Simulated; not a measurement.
# LaCo2P2 (I4/mmm): equation of state

An exercise on one series of results from a longer session: the logs are not shown, and one member is left open.

Method: DFT PBE, scalar-relativistic, plane waves, PAW.

Spin polarisation is switched off on purpose; where the compound carries moments, volume, stiffness and gap are then not the real material's.

## Starting point

It takes space group I4/mmm (No. 139, tetragonal). The conventional cell has a = 3.721 Å, b = 3.721 Å, c = 11.548 Å, α = 90.00°, β = 90.00°, γ = 90.00°. Around La (site symmetry 4/mmm) lie 8 P at 3.13 Å and 8 Co at 3.43 Å. Co (site symmetry -4m2) is surrounded by 4 P at 2.21 Å. P (site symmetry 4mm) has 4 Co at 2.21 Å and 4 La at 3.13 Å as nearest neighbours.

Structure file:

```xyz
5
Lattice="-1.8606 1.8606 5.7741 1.8606 -1.8606 5.7741 1.8606 1.8606 -5.7741" Properties=species:S:1:pos:R:3 pbc="T T T"
La    0.0000    0.0000    0.0000
Co    0.0000    1.8606    2.8870
Co    1.8606    0.0000    2.8870
P     0.0000    0.0000    4.0831
P     0.0000    0.0000    7.4651
```

This cell comes from an earlier session at PBE: 15.991 Å³/atom at 0.00 GPa, on a 14×14×14 mesh.

Volume factors to run: 0.980, 1.020, 0.960, 1.040.

The first run:

Input file input.yaml:

```yaml
crystal:
  lattice:
    - [-1.8480973166, 1.8480973166, 5.7353317654]
    - [1.8480973166, -1.8480973166, 5.7353317654]
    - [1.8480973166, 1.8480973166, -5.7353317654]
  atoms:
    - { symbol: La, position: [0.0, 0.0, 0.0] }
    - { symbol: Co, position: [0.75, 0.25, 0.5] }
    - { symbol: Co, position: [0.25, 0.75, 0.5] }
    - { symbol: P, position: [0.3535687122, 0.3535687122, 0.0] }
    - { symbol: P, position: [0.6464312878, 0.6464312878, 0.0] }
basis:
  ecutwfc: 420
  ecutrho_ratio: 4
kpoints:
  mp_grid: { grid: [14, 14, 14] }
hamiltonian:
  xc: pbe
scf:
  occupations: { method: gaussian, width: 0.05 }
output:
  forces: true
  stress: true
  eigenvalues: true
relax:
  f_tol: 0.01
  max_steps: 40
  cell: { stress_tol: 0.1, fix: [volume] }
```

Started as:

```sh
$ dft run input.yaml --threads 1 --pin off --max-ram 2560MiB --backend cpu --events-out ev --progress --plain --runs-dir out
```

Among the steps run: Volume × 0.980; Scaling the volume by 1.020; Volume × 0.960; At 1.040 of the relaxed volume.

One of the session's tables, all rows but one given; the rest of the session is left out.

It belongs to the step «The fit». 

| volume (Å³/atom) | energy (meV/atom) | pressure (GPa) |
| --- | --- | --- |
| 15.351 | 10.50 | 5.39 |
| 15.671 | 2.55 | 2.59 |
| 15.991 | 0.00 | 0.00 |
| 16.311 | ? | ? |
| 16.631 | 9.08 | -4.39 |

**Question.** Estimate the row for volume (Å³/atom) = 16.311.

Worked estimate for «energy (meV/atom)». A straight line through the neighbours (15.991, 0.00) and (16.631, 9.08) gives 0.00 + (9.08 − 0.00) × (16.311 − 15.991) / (16.631 − 15.991) = 4.54; a parabola fitted to 3 rows on both sides gives 2.18.

**Answer.** energy (meV/atom): 2.34; pressure (GPa): -2.31. In «energy (meV/atom)» the line misses by +2.20 and the parabola by -0.16.

Run times: 5 of the runs behind this (inputs of 5 atoms) took 74 s to 1.8 min of wall time each (median 83 s), on one thread of Intel Xeon 6975P-C (Granite Rapids). The hosts were shared, and the program was a development build.
